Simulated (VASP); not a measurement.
Here is a VASP 6.6.1 calculation.

File POSCAR:

```
NbN
1.0
    2.9670017000      0.0000000000      0.0000000000
   -1.4835008500      2.5694988500      0.0000000000
    0.0000000000      0.0000000000      5.5380010600
Nb N
2 2
Direct
    0.3333333333      0.6666666667      0.2500000000
    0.6666666667      0.3333333333      0.7500000000
    0.0000000000      0.0000000000      0.0000000000
    0.0000000000      0.0000000000      0.5000000000
```

File INCAR.step1:

```
ALGO = Normal
EDIFF = 1E-5
ENCUT = 450
GGA = PE
ISIF = 2
ISMEAR = 0
ISPIN = 2
LASPH = T
LCHARG = F
LMAXMIX = 4
LORBIT = 11
LREAL = F
LWAVE = T
MAGMOM = 0.5 0.5 0 0
NELM = 80
PREC = Accurate
SIGMA = 0.05
```

Contents of INCAR.step2:

```
ALGO = Normal
EDIFF = 1E-6
ENCUT = 450
GGA = PE
HFSCREEN = 0.2
ISIF = 2
ISMEAR = 0
ISPIN = 2
ISTART = 1
LASPH = T
LCHARG = F
LHFCALC = T
LMAXMIX = 4
LORBIT = 11
LREAL = F
LWAVE = F
MAGMOM = 0.5 0.5 0 0
NELM = 80
PREC = Accurate
PRECFOCK = Fast
SIGMA = 0.05
```

Contents of KPOINTS:

```
k-points
0
Gamma
  5 5 3
```

Potentials or basis: VASP PAW PBE potentials, release 64 (Nb_sv, N).

Launch:

```console
$ cat potpaw_PBE.64/Nb_sv/POTCAR potpaw_PBE.64/N/POTCAR > POTCAR
$ cp INCAR.step1 INCAR
$ mpirun -np 1 vasp_std > vasp.out
$ cp INCAR.step2 INCAR
$ mpirun -np 1 vasp_std > vasp.out
```

Question: Predict the band gap on the k mesh.

Answer: None (metal or under the smearing width).

Question: What does it give for the net moment?

Answer: 0.00 μB per cell.

Caveat: the k mesh is coarse (spacing up to 0.49 Å⁻¹), so the values aren't converged, least of all with exact exchange.

Cost: the HSE06 single point behind this (4 atoms in its input) took 23 min on one MPI rank of AMD EPYC 7R13 (Zen 3). The host was shared with other jobs.
